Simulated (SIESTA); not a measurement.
NbB2 under changes of volume

One of the cells (9.271 Å³/atom); the others are scaled copies at fixed shape and fractional positions:

```
Nb B
1.0
     3.10644    0.00000    0.00000
    -1.55322    2.69025    0.00000
     0.00000    0.00000    3.32789
Nb B
1 2
Direct
  0.00000 0.00000 0.00000
  0.66667 0.33333 0.50000
  0.33333 0.66667 0.50000
```

| Property | Result |
| --- | --- |
| Program | SIESTA 5.4.2 |
| Functional | PBE |
| Potentials or basis | PseudoDojo 0.4 standard (PBE files) |
| Basis | DZP (energy shift 0.002 Ry; radii capped at 9.5 bohr) |
| Grid cutoff | 800 Ry |
| Energy shift | 0.002 Ry |
| k mesh | 10 × 10 × 8 |
| Occupations | fermi-dirac, width 0.05 eV |
| Spin | no spin polarisation |

| volume (Å³/atom) | energy over the lowest point (meV/atom) | pressure (GPa) |
| --- | --- | --- |
| 8.543 | 72.49 | 31.5 |
| 8.725 | 41.69 | 23.0 |
| 8.907 | ? | ? |
| 9.271 | 0.00 | 2.3 |
| 9.452 | 0.82 | -3.5 |
| 9.634 | 7.73 | -8.5 |

Task: What does the run at 8.907 Å³/atom give?

Result: Energy over the lowest point 19.94 meV/atom; pressure 15.6 GPa.

Worked out: A Birch-Murnaghan fit of order 3 (a polynomial in V^(-2/3)) to the other rows has its minimum at 9.34 Å³/atom with B0 = V·E''(V) = 300 GPa and B' = 3.5 at fixed shape and positions, which overstates the stiffness. It gives 19.83 meV/atom at 8.907 Å³/atom, against the run's 19.94, and -dE/dV = 15.5 GPa, against 15.6.

Energies are extrapolated to zero smearing.

Caveats: semicore shells carry a single zeta, which can move pressures by several GPa and volumes by a few percent; the basis of atomic orbitals isn't converged, which shifts pressures, moduli and gaps.

Timing: 6 timed runs behind this (PBE single point; inputs of 3 atoms) needed 3.8 to 5.2 min of wall time each (median 4.4 min), on one thread of Arm Neoverse V1. Launch command of the longest: `siesta NbB2.fdf > NbB2.out 2>&1`. The hosts were shared with other jobs, which can slow a run.
